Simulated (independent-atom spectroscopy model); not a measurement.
**Neutron scattering length density of Na₂CuP**

Material: Na₂CuP, density 2.91 g/cm³ (from a cell in the Crystallography Open Database). Calculated from tabulated bound coherent scattering lengths (real part) and cross sections, with absorption scaled as 1/v; nuclear scattering only.

Wavelength 4 Å.

- Scattering length density: 2.51 × 10⁻⁶ Å⁻²
- Critical q: 0.0112 Å⁻¹
- Absorption coefficient: 0.139 cm⁻¹
- Incoherent coefficient: 0.0473 cm⁻¹
- N × coherent cross section (no crystal structure): 0.176 cm⁻¹
- 1/e length, absorption and incoherent: 53.7 mm
- X-ray scattering length density at Cu Kα (rₑNΣf₁, Henke): 22.7 × 10⁻⁶ Å⁻²
